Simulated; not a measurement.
**NaVS2: how the settings move a single-point run**

Aim: see which settings change the result for NaVS2, by how much, and at what cost.

Computed with an electronic-structure code (reference: DFT, PBE, PAW with the program's default frozen-core files, scalar-relativistic, unless a step's input says otherwise).

## Step 1: The system as given

Symmetry: R-3m, No. 166, trigonal system. Conventional cell: a = 3.599 Å, b = 3.599 Å, c = 19.383 Å, α = 90.00°, β = 90.00°, γ = 120.00°. Around Na (site symmetry -3m) lie 6 S at 2.81 Å. V (site symmetry -3m) has 6 S at 2.47 Å in its first shell of neighbours. Around S (site symmetry 3m) lie 3 V at 2.47 Å and 3 Na at 2.81 Å.

Structure file:

```cif
data_structure
_symmetry_space_group_name_H-M 'R-3m:H'
_symmetry_Int_Tables_number 166
_cell_length_a 3.5986
_cell_length_b 3.5986
_cell_length_c 19.3832
_cell_angle_alpha 90.000
_cell_angle_beta 90.000
_cell_angle_gamma 120.000
_cell_volume 217.38
loop_
_atom_site_label
_atom_site_type_symbol
_atom_site_symmetry_multiplicity
_atom_site_Wyckoff_symbol
_atom_site_fract_x
_atom_site_fract_y
_atom_site_fract_z
_atom_site_occupancy
Na1 Na 3 b 0.66667 0.33333 0.83333 1
V1 V 3 a 0.00000 0.00000 0.00000 1
S1 S 6 c 0.33333 0.66667 0.93105 1
```

## Step 2: The reference run

Contents of input.yaml:

```yaml
crystal:
  lattice:
    - [1.7993010104, 1.0388269227, 6.4610546979]
    - [-1.7993010104, 1.0388269227, 6.4610546979]
    - [0.0, -2.0776538454, 6.4610546979]
  atoms:
    - { symbol: Na, position: [0.5, 0.5, 0.5] }
    - { symbol: V, position: [0.0, 0.0, 0.0], spin: 1.7, spin_axis: [1.0, 0.0, 0.0] }
    - { symbol: S, position: [0.26437887, 0.26437887, 0.26437887] }
    - { symbol: S, position: [0.73562113, 0.73562113, 0.73562113] }
magnetization:
  noncollinear: true
  spin_spiral: { q: [0.0833333333, 0.0, 0.0] }
kpoints:
  mp_grid: { grid: [12, 12, 12], shift: [0.5, 0.0, 0.0] }
scf:
  occupations: { method: fermi_dirac, width: 0.03 }
  lower_state_search: "off"
hamiltonian:
  xc: pbe
  pseudopotentials: { kind: paw }
output:
  eigenvalues: false
```

The run is started by

```console
> dft run input.yaml --threads 2 --pin off --max-ram 6144MiB --backend cpu --events-out ev --progress --plain --runs-dir out
```

The main lines of its log:

```text
[...]
Basis set: ecut = 420 eV, 1407 PW (Γ), FFT grids on a1−a3, a2−a3, a3
[...]
k-points: 468 of 1728
[...]
SCF iter   1: F=—  HF=-6207.388137 eV  |F-HF|=—  |Δ(HF+E_count)|=         —  Δρ=4.56e-2  dr2=1.64e0  dr2_m=8.65e-2  ethr=3.10e-3  |M|=1.87e0 ∫|m|=1.99e0 μB  |m|>n=0.0e0 m-floor=0.0e0 τ_xc=1.2e-3 mc-row=0.0e0  β_m=1.00  ⟨swp⟩=6.4  Hψ=68984  notcnv=0
preconditioner: auto → Kerker (q_TF=auto, 2.405 Å⁻¹)  [metal: Δε(μ)=0.001 eV  Ē_g=6.785 eV  σ=0.030 eV  W_gap=0.01  n_scr=22 (ndim 8)  ℏωp=18.5 eV  f_vac=0.000  D(μ)=6.71/eV (n_scr^D=92)]
[...]
SCF iter   2: F=—  HF=-6207.302906 eV  |F-HF|=—  |Δ(HF+E_count)|=   8.52e-2  Δρ=3.16e-2  dr2=8.98e-1  dr2_m=1.18e-2  ethr=3.10e-3  |M|=1.96e0 ∫|m|=2.17e0 μB  |m|>n=0.0e0 m-floor=0.0e0 τ_xc=9.2e-3 mc-row=0.0e0  β_m=1.00  ⟨swp⟩=2.0  Hψ=25848  notcnv=0  defer=706
[...]
SCF iter  15: F=-6207.077981 eV  HF=-6207.077982 eV  |F-HF|=3.17e-8  |Δ(HF+E_count)|=   2.20e-8  Δρ=7.41e-6  dr2=4.93e-8  dr2_m=2.52e-9  ethr=2.94e-10  |M|=1.97e0 ∫|m|=2.22e0 μB  |m|>n=0.0e0 m-floor=0.0e0 τ_xc=9.0e-3 mc-row=0.0e0  β_m=0.99  ⟨swp⟩=1.0  Hψ=55863
SCF iter  16: F=-6207.077982 eV  HF=-6207.077982 eV  |F-HF|=1.39e-9  |Δ(HF+E_count)|=   2.03e-9  Δρ=2.52e-6  dr2=3.66e-9  dr2_m=9.68e-11  ethr=1.45e-10  |M|=1.97e0 ∫|m|=2.22e0 μB  |m|>n=0.0e0 m-floor=0.0e0 τ_xc=9.0e-3 mc-row=0.0e0  ⟨swp⟩=1.0  Hψ=55420  notcnv=
[...]
SCF converged after 16 iterations
[...]
Magnetization: |M| = 1.9706 μB,  M = (+1.9706, +0.0000, +0.0000) μB
[...]
Free energy (F): -6207.077982 eV
[...]
E sigma→0 (E₀):  -6207.069875 eV
[...]
Fermi energy:    7.905877 eV
[...]
```

Wall time 78 s (2 threads of AMD EPYC 9R45 (Zen 5), shared host); peak memory 2.2 GiB.

## Step 3: Changing settings: noncollinear_xc locally_collinear

Changes to input.yaml since step 2:

```diff
@@ -21,2 +21,3 @@
   pseudopotentials: { kind: paw }
+  noncollinear_xc: locally_collinear
 output:
```

The run is started by

```console
> dft run input.yaml --threads 2 --pin off --max-ram 6144MiB --backend cpu --events-out ev --progress --plain --runs-dir out
```

Standard output:

```text
settings of this run that can trade accuracy for cost: output.eigenvalues: false. Do not mix this run's numbers with those of runs without the same settings; the input reference describes each key
Engine: dft
Pseudopotentials: kind: paw
Pseudopotential: Na, paw, valence charge 9, recommended cutoff 420 eV (normal)
Pseudopotential: V, paw, valence charge 13, recommended cutoff 420 eV (normal)
Pseudopotential: S, paw, valence charge 6, recommended cutoff 420 eV (normal)
Functional definition: PBE
  parameter kappa = 0.804
  parameter beta = 0.06672455060314922
  exchange = pbe_x(kappa = kappa, mu = beta*pi^2/3)
  correlation = pbe_c(beta = beta)
Crystal: 4 atoms, lattice volume = 72.461 Å³
Basis set: ecut = 420 eV, 1407 PW (Γ)
Bands: 42, of which v1, the nominal top of the filled ones, is band 34 counted from 1 (33 counted from 0)
Symmetry: 2 space group operations
k-points: 468 of 1728
Spin spiral: q = (0.0833333333, 0, 0) of the reciprocal vectors; moments are told in the frame that turns with it, a site's in that at the site
Non-local potential: Na, projectors of the file, l = 0: 3, l = 1: 2, l = 2: 1
Non-local potential: V, projectors of the file, l = 0: 3, l = 1: 2, l = 2: 3, l = 3: 1
Non-local potential: S, projectors of the file, l = 0: 2, l = 1: 2, l = 2: 2
PAW form: soft (Blöchl's): semilocal exchange-correlation on the pseudo side does not see the compensation charge
PAW one-centre angular grid: Na, 110 points (default); XC on its mesh's 2595 points in the sphere
PAW one-centre angular grid: V, 590 points (default); XC on its mesh's 2615 points in the sphere
PAW one-centre angular grid: S, 110 points (default); XC on its mesh's 2563 points in the sphere
Initial density: superposition of atomic densities (chi_scale 0.1, normalization cell, long waves kept (reshape's long-wave potential 0.16 eV rms))
Starting moments: Σ|m| = 1.7 μB on 1 of 4 sites
Initial wavefunctions: pseudopotential atomic-orbital guess
Functional: x = pbe(κ = 0.804, μ = 0.2195149727645171), c = pbe(β = 0.06672455060314922)
SCF iter   1: F=—  HF=-6207.388138 eV  |F-HF|=—  |Δ(HF+E_count)|=         —  Δρ=4.56e-2  dr2=1.64e0  dr2_m=8.65e-2  ethr=3.10e-3  |M|=1.87e0 ∫|m|=1.99e0 μB  |m|>n=0.0e0 m-floor=0.0e0 τ_xc=1.9e-18  β_m=1.00  ⟨swp⟩=6.4  Hψ=68999  notcnv=0
preconditioner: auto → Kerker (q_TF=auto, 2.405 Å⁻¹)  [metal: Δε(μ)=0.001 eV  Ē_g=6.785 eV  σ=0.030 eV  W_gap=0.01  n_scr=22 (ndim 8)  ℏωp=18.5 eV  f_vac=0.000  D(μ)=6.71/eV (n_scr^D=92)]
spin=Noncollinear: Kerker preconditioning applied to the charge; magnetization (m_x, m_y, m_z) channels mix plain (no charge-response kernel on spin).
SCF iter   2: F=—  HF=-6207.302496 eV  |F-HF|=—  |Δ(HF+E_count)|=   8.56e-2  Δρ=3.16e-2  dr2=8.98e-1  dr2_m=1.17e-2  ethr=3.10e-3  |M|=1.96e0 ∫|m|=2.16e0 μB  |m|>n=0.0e0 m-floor=0.0e0 τ_xc=2.8e-18  β_m=1.00  ⟨swp⟩=2.0  Hψ=25848  notcnv=0  defer=706
SCF iter   3: F=—  HF=-6207.078327 eV  |F-HF|=—  |Δ(HF+E_count)|=   2.24e-1  Δρ=1.07e-2  dr2=1.47e-1  dr2_m=6.96e-4  ethr=2.64e-3  |M|=1.97e0 ∫|m|=2.21e0 μB  |m|>n=0.0e0 m-floor=0.0e0 τ_xc=3.5e-18  β_m=1.00  ⟨swp⟩=2.0  Hψ=36961  notcnv=0  defer=706
SCF iter   4: F=—  HF=-6207.073549 eV  |F-HF|=—  |Δ(HF+E_count)|=   4.78e-3  Δρ=9.05e-3  dr2=6.67e-2  dr2_m=2.54e-4  ethr=4.33e-4  |M|=1.97e0 ∫|m|=2.22e0 μB  |m|>n=0.0e0 m-floor=0.0e0 τ_xc=3.8e-18  β_m=1.00  ⟨swp⟩=2.0  Hψ=21519  notcnv=0  defer=706
SCF iter   5: F=—  HF=-6207.063695 eV  |F-HF|=—  |Δ(HF+E_count)|=   9.85e-3  Δρ=3.46e-3  dr2=5.49e-3  dr2_m=1.55e-4  ethr=1.96e-4  |M|=1.97e0 ∫|m|=2.23e0 μB  |m|>n=0.0e0 m-floor=0.0e0 τ_xc=4.0e-18  β_m=0.30  ⟨swp⟩=2.0  Hψ=36985  notcnv=0  defer=708
Mixer restart at iter 5: flushing history
spin-set hold released at iteration 5 (site moments contracting): the magnetisation degrees of freedom join the quasi-Newton model from the next iteration; the mixer history was flushed
SCF iter   6: F=—  HF=-6207.069363 eV  |F-HF|=—  |Δ(HF+E_count)|=   5.67e-3  Δρ=2.61e-3  dr2=3.75e-3  dr2_m=1.38e-4  ethr=1.62e-5  |M|=1.97e0 ∫|m|=2.22e0 μB  |m|>n=0.0e0 m-floor=0.0e0 τ_xc=4.3e-18  β_m=0.63  ⟨swp⟩=2.0  Hψ=30517  notcnv=0  defer=708
SCF iter   7: F=—  HF=-6207.076735 eV  |F-HF|=—  |Δ(HF+E_count)|=   7.37e-3  Δρ=8.89e-4  dr2=8.53e-4  dr2_m=6.97e-5  ethr=1.10e-5  |M|=1.97e0 ∫|m|=2.22e0 μB  |m|>n=0.0e0 m-floor=0.0e0 τ_xc=4.9e-18  β_m=0.78  ⟨swp⟩=2.0  Hψ=36881  notcnv=0  defer=708
SCF iter   8: F=—  HF=-6207.076975 eV  |F-HF|=—  |Δ(HF+E_count)|=   2.40e-4  Δρ=4.33e-4  dr2=2.48e-4  dr2_m=1.55e-5  ethr=2.51e-6  |M|=1.97e0 ∫|m|=2.22e0 μB  |m|>n=0.0e0 m-floor=0.0e0 τ_xc=4.9e-18  β_m=0.89  ⟨swp⟩=2.1  Hψ=28597  notcnv=0  defer=708
SCF iter   9: F=—  HF=-6207.077026 eV  |F-HF|=—  |Δ(HF+E_count)|=   5.03e-5  Δρ=5.45e-4  dr2=3.49e-4  dr2_m=1.13e-5  ethr=7.30e-7  |M|=1.97e0 ∫|m|=2.21e0 μB  |m|>n=0.0e0 m-floor=0.0e0 τ_xc=5.0e-18  β_m=0.70  ⟨swp⟩=2.0  Hψ=34845  notcnv=0  defer=707
SCF iter  10: F=—  HF=-6207.076982 eV  |F-HF|=—  |Δ(HF+E_count)|=   4.38e-5  Δρ=1.50e-4  dr2=1.30e-5  dr2_m=2.81e-6  ethr=7.30e-7  |M|=1.97e0 ∫|m|=2.21e0 μB  |m|>n=0.0e0 m-floor=0.0e0 τ_xc=5.0e-18  β_m=0.85  ⟨swp⟩=2.1  Hψ=24639  notcnv=0  defer=705
SCF iter  11: F=—  HF=-6207.076968 eV  |F-HF|=—  |Δ(HF+E_count)|=   1.34e-5  Δρ=9.52e-5  dr2=2.51e-6  dr2_m=1.51e-6  ethr=3.81e-8  |M|=1.97e0 ∫|m|=2.21e0 μB  |m|>n=0.0e0 m-floor=0.0e0 τ_xc=4.9e-18  β_m=0.92  ⟨swp⟩=2.0  Hψ=35054  notcnv=0  defer=705
SCF iter  12: F=—  HF=-6207.076973 eV  |F-HF|=—  |Δ(HF+E_count)|=   4.99e-6  Δρ=6.27e-5  dr2=9.15e-7  dr2_m=7.65e-7  ethr=7.38e-9  |M|=1.97e0 ∫|m|=2.21e0 μB  |m|>n=0.0e0 m-floor=0.0e0 τ_xc=5.0e-18  β_m=0.96  ⟨swp⟩=2.0  Hψ=34995  notcnv=0  defer=706
SCF iter  13: F=—  HF=-6207.076985 eV  |F-HF|=—  |Δ(HF+E_count)|=   1.13e-5  Δρ=5.60e-5  dr2=5.22e-7  dr2_m=8.34e-7  ethr=2.69e-9  |M|=1.97e0 ∫|m|=2.21e0 μB  |m|>n=0.0e0 m-floor=0.0e0 τ_xc=5.0e-18  β_m=0.98  ⟨swp⟩=3.0  Hψ=40076  notcnv=0  defer=706
SCF iter  14: F=—  HF=-6207.076982 eV  |F-HF|=—  |Δ(HF+E_count)|=   2.71e-6  Δρ=4.90e-5  dr2=3.10e-7  dr2_m=4.39e-7  ethr=1.54e-9  |M|=1.97e0 ∫|m|=2.21e0 μB  |m|>n=0.0e0 m-floor=0.0e0 τ_xc=5.1e-18  β_m=0.90  ⟨swp⟩=3.1  Hψ=42887  notcnv=0  defer=706
SCF iter  15: F=—  HF=-6207.076976 eV  |F-HF|=—  |Δ(HF+E_count)|=   5.83e-6  Δρ=1.27e-5  dr2=1.10e-7  dr2_m=4.62e-8  ethr=9.12e-10  |M|=1.97e0 ∫|m|=2.21e0 μB  |m|>n=0.0e0 m-floor=0.0e0 τ_xc=5.0e-18  β_m=0.89  ⟨swp⟩=3.1  Hψ=40483  notcnv=0  defer=706
iter 16 met the thresholds in force, and the SCF goes on: an eigenvalue changes by 0.70 meV, over its tolerance of 0.50 meV (output.eigenvalues, Limitations)
SCF iter  16: F=-6207.076976 eV  HF=-6207.076976 eV  |F-HF|=9.21e-8  |Δ(HF+E_count)|=   1.24e-7  Δρ=4.25e-6  dr2=1.47e-8  dr2_m=5.36e-9  ethr=2.94e-10  |M|=1.97e0 ∫|m|=2.21e0 μB  |m|>n=0.0e0 m-floor=0.0e0 τ_xc=4.9e-18  β_m=0.94  ⟨swp⟩=3.0  Hψ=51584  notcnv=0
iter 17 met the thresholds in force, and the SCF goes on: an eigenvalue changes by 0.61 meV, over its tolerance of 0.50 meV (output.eigenvalues, Limitations)
SCF iter  17: F=-6207.076976 eV  HF=-6207.076976 eV  |F-HF|=1.25e-7  |Δ(HF+E_count)|=   2.84e-8  Δρ=5.04e-6  dr2=1.14e-9  dr2_m=5.65e-9  ethr=4.33e-11  |M|=1.97e0 ∫|m|=2.21e0 μB  |m|>n=0.0e0 m-floor=0.0e0 τ_xc=4.9e-18  β_m=1.00  ⟨swp⟩=1.0  Hψ=62707  notcnv=0
Mixer restart at iter 17: flushing history
iter 18 met the thresholds in force, and the SCF goes on: an eigenvalue changes by 0.66 meV, over its tolerance of 0.50 meV (output.eigenvalues, Limitations)
SCF iter  18: F=-6207.076976 eV  HF=-6207.076976 eV  |F-HF|=9.47e-8  |Δ(HF+E_count)|=   1.42e-8  Δρ=5.40e-6  dr2=2.99e-9  dr2_m=5.05e-9  ethr=3.36e-12  |M|=1.97e0 ∫|m|=2.21e0 μB  |m|>n=0.0e0 m-floor=0.0e0 τ_xc=5.0e-18  β_m=1.00  ⟨swp⟩=1.0  Hψ=63163  notcnv=0  κ⁻¹=1.0e0(r=1)
SCF iter  19: F=-6207.076976 eV  HF=-6207.076976 eV  |F-HF|=2.03e-8  |Δ(HF+E_count)|=   2.64e-8  Δρ=3.45e-6  dr2=1.46e-8  dr2_m=4.71e-10  ethr=3.36e-12  |M|=1.97e0 ∫|m|=2.21e0 μB  |m|>n=0.0e0 m-floor=0.0e0 τ_xc=5.0e-18  ⟨swp⟩=1.0  Hψ=64138  notcnv=0
SCF 1 converged in 19 iterations: F = -6207.076976 eV  dr2 = 1.46e-8
SCF converged after 19 iterations
Stability not checked: this state was not tested for a lower state beside it, because this non-collinear magnet's GGA is evaluated by the locally collinear projection, under which the energy is not smooth in the magnetisation (locally_collinear_gga; see scf.lower_state_search)
an eigenvalue changed by more than its tolerance at an iteration that met the thresholds in force, so the SCF went on 3 times, its first undamped step at iteration 17: the last check found none over its tolerance
Magnetization: |M| = 1.9716 μB,  M = (+1.9716, -0.0000, +0.0000) μB
Absolute magnetization: 2.2149 μB (∫|m|, with the PAW one-centre terms)
  site 0: m = (-0.0006, +0.0000, +0.0000) μB, |m| = 0.0006 μB  (R = 1.16 Å)
  site 1: m = (+1.7229, -0.0000, +0.0000) μB, |m| = 1.7229 μB  (R = 1.02 Å)
  site 2: m = (-0.0393, -0.0015, +0.0000) μB, |m| = 0.0393 μB  (R = 1.02 Å)
  site 3: m = (-0.0393, +0.0015, +0.0000) μB, |m| = 0.0393 μB  (R = 1.02 Å)
Free energy (F): -6207.076976 eV
Harris-Foulkes:  -6207.076976 eV  (|F-HF|=2.03e-8)
Internal energy: -6207.060742 eV  (E = F + TS)
E sigma→0 (E₀):  -6207.068859 eV
Entropy (-TS):   -0.016234 eV (-4.058 meV/atom)
Fermi energy:    7.906281 eV
--- Per-component energies (eV) ---
  E_band       = -427.815931
  E_kinetic    = 670.307081
  E_local      = -2905.909069  (includes V_loc(G=0)·N_el)
  E_nonlocal   = 127.973895
  E_hartree    = 1159.482569
  E_xc         = -364.173192
  E_vxc        = -390.974674  (∫ρ·V_xc dr)
  E_paw        = -2577.328860  (= ΣΔE_a)
  E_vpaw       = -248.184081  (= ΣTr[D̂ρ^β])
  E_aug_tail   = 0.000267  (compensation charges beyond the density's cutoff)
  E_ewald      = -2317.413434
  E_smearing   = -0.016234  (= −TS)
  E_closure    = 0.000000  (closes the sum)
  Σ components = -6207.076976   (vs F -6207.076976, Δ=0.00e0)
settings of this run that can trade accuracy for cost: output.eigenvalues: false. Do not mix this run's numbers with those of runs without the same settings; the input reference describes each key
```

It took 3.3 min on 2 threads of AMD EPYC 9R45 (Zen 5), shared host; peak memory 2.3 GiB.

Total energies don't compare across a change of non-collinear form of the functional; pressure, gap, moments and forces, where computed, barely move. Cost: 19 SCF cycles against 16, 3.3 min against 78 s.

## Step 4: Side by side

| run | ending | energy change | abs. moment (μB) | cycles | time |
| --- | --- | --- | --- | --- | --- |
| reference | converged | - | 2.22 | 16 | 78 s |
| 1: noncollinear_xc locally_collinear | converged | not comparable | 2.21 | 19 | 3.3 min |

Residual by cycle in the longest SCF loop of each run; runs are numbered as in the table. The quantity is the density residual dr2, in eV.

| cycle | reference | run 1 |
| --- | --- | --- |
| 1 | 1.64 | 1.64 |
| 3 | 0.147 | 0.147 |
| 4 | 0.0667 | 0.0667 |
| 6 | 0.00375 | 0.00375 |
| 8 | 2.5e-4 | 2.5e-4 |
| 9 | 3.6e-4 | 3.5e-4 |
| 11 | 2.7e-6 | 2.5e-6 |
| 12 | 1.1e-6 | 9.2e-7 |
| 14 | 3.2e-7 | 3.1e-7 |
| 16 | 3.7e-9 | 1.5e-8 |
| 17 | - | 1.1e-9 |
| 19 | - | 1.5e-8 |

**Reading.** After a change of non-collinear form of the functional the difference of the totals has no physical meaning; pressure, gap, moments and forces, where computed, barely move. Cost: 19 SCF cycles against 16, 3.3 min against 78 s.
